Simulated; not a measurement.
Crystal: YbSe.

```
Yb Se
1.0
     0.00000    2.72322    2.72322
     2.72322    0.00000    2.72322
     2.72322    2.72322    0.00000
Yb Se
1 1
Direct
  0.00000 0.00000 0.00000
  0.50000 0.50000 0.50000
```

The cell isn't the ideal one: volume scaled by 0.8.

| Quantity | Value |
| --- | --- |
| Program | unnamed code |
| Task | relaxation of cell and atoms |
| Functional | PBE |
| Dispersion | D3(BJ) |
| Potentials or basis | built-in PAW |
| Cutoff | 420 eV (not typed: the program's choice for these potentials) |
| k mesh | 6 × 6 × 6 |
| Occupations | gaussian, width 0.1 eV |
| Spin | non-collinear spin, ferromagnetic start, spin-orbit coupling |
| Starting moments | [[0.0, 0.0, 1.0], [0.0, 0.0, 0.0]] μB |
| Hubbard terms | Yb f U = 4.0 eV |

At the start: volume 20.20 Å³/atom.

Q: Where does the relaxation end?

A: It ends after 6 steps and the volume is 24.71 Å³/atom (+22.4 %); space group Fm-3m (No. 225, to 0.05 Å).

Step by step:
| step | energy change (eV) | largest force (eV/Å) | volume (Å³) |
| --- | --- | --- | --- |
| 1 | 0.0000 | 0.0000 | 40.39 |
| 2 | -0.3484 | 0.0000 | 46.59 |
| 3 | -0.3743 | 0.0000 | 48.62 |
| 4 | -0.3762 | 0.0000 | 49.34 |
| 5 | -0.3762 | 0.0000 | 49.42 |
| 6 | -0.3796 | 0.0000 | 49.42 |

Final structure:
```
Yb Se
1.0
     0.00000    2.91267    2.91267
     2.91267    0.00000    2.91267
     2.91267    2.91267    0.00000
Yb Se
1 1
Direct
  0.00000 0.00000 0.00000
  0.50000 0.50000 0.50000
```

Caveat: moments are unreliable in this version under spin-orbit coupling with a hybrid or U, so they aren't listed; the magnetic or orbital state may not be the lowest; the volume moved by over 15 %; the plane-wave basis is chosen anew once the cell has moved, so the energies of steps on either side of that aren't comparable; the starting moments weren't kept.

Cost: the PBE+D3(BJ)+U cell relaxation with spin-orbit coupling behind this (2 atoms in its input) took 2.6 min (wall time) on 2 threads of Intel Xeon Platinum 8488C (Sapphire Rapids), with a peak memory of 0.77 GiB. Command: `dft run input.yaml --threads 2 --pin off --max-ram 5632MiB --backend cpu --events-out ev --progress --plain --runs-dir out`. The host was shared, so the time is rough. The program was a development build.
